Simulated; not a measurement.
**SrMn2As2 (P-3m1): a single-point run**

Wanted: a converged single-point run for SrMn2As2 (P-3m1), and a check of what comes out. The structure is shown as the input types it.

Program: an electronic-structure code. Level of theory: DFT PBE, scalar-relativistic, plane waves, PAW. These are calculated values, not measurements.

3 further runs of the same task are left out: 2 that didn't finish, 1 set aside as unsound or not needed. Runs told in other sessions of the task aren't counted.

### Step 1. Starting point

It takes space group P-3m1 (No. 164, trigonal). Conventional cell: a = 3.379 Å, b = 3.379 Å, c = 5.818 Å, α = 90.00°, β = 90.00°, γ = 120.00°. As (site symmetry 3m) is surrounded by 4 Mn at 1.95 to 2.06 Å and 3 Sr at 2.53 Å. Around Mn (site symmetry 3m) lie 4 As at 1.95 to 2.06 Å. Sr (site symmetry -3m) has 6 As at 2.53 Å in its first shell of neighbours.

Structure file:

```
CELL_PARAMETERS angstrom
3.37941 0.00000 0.00000
-1.68971 2.92666 0.00000
0.00000 0.00000 5.81768
ATOMIC_POSITIONS crystal
As 0.66667 0.33333 0.72415
As 0.33333 0.66667 0.27585
Mn 0.66667 0.33333 0.38883
Mn 0.33333 0.66667 0.61117
Sr 0.00000 0.00000 0.00000
```

### Step 2. Running it

File input.yaml:

```yaml
crystal:
  lattice:
    - [3.37941292, 0.0, 0.0]
    - [-1.68970646, 2.92665744, 0.0]
    - [0.0, 0.0, 5.81768343]
  atoms:
    - { symbol: As, position: [0.6666666666667, 0.3333333333333, 0.724149331] }
    - { symbol: As, position: [0.3333333333333, 0.6666666666667, 0.2758504256] }
    - { symbol: Mn, position: [0.6666666666667, 0.3333333333333, 0.3888311329], spin: 3.5 }
    - { symbol: Mn, position: [0.3333333333333, 0.6666666666667, 0.6111685811], spin: -3.5 }
    - { symbol: Sr, position: [0.0, 0.0, 5.294e-07] }
basis:
  ecutwfc: 420
  ecutrho_ratio: 4
kpoints:
  mp_grid: { grid: [8, 8, 4] }
hamiltonian:
  xc: pbe
scf:
  occupations: { method: gaussian, width: 0.05 }
  max_iter: 75
output:
  forces: true
  stress: true
magnetization:
  spin_polarized: true
```

Started as:

```sh
$ dft run input.yaml --threads 4 --pin off --max-ram 7168MiB --backend cpu --events-out ev --progress --plain --runs-dir out
```

**Question.** How will this run end, and is anything wrong with its input?

The run converged and reported no error, with warnings (seeded moment not kept). It gives a pressure of 157 GPa and a largest force of 6.6 eV/Å, which is large; a structure far from rest gives such values too, whatever the setting.

All distances are much too short, so cores begin to overlap. The shortest distance in the input is 1.95 Å, between atoms 2 (As) and 4 (Mn).

Fix: restore the intended size.

Time and hardware: of two timed runs behind this (inputs of 5 atoms), the shorter took 21 s of wall time and the longer 85 s, on 4 threads of Arm Neoverse V2. The hosts were shared, and the program was a development build.
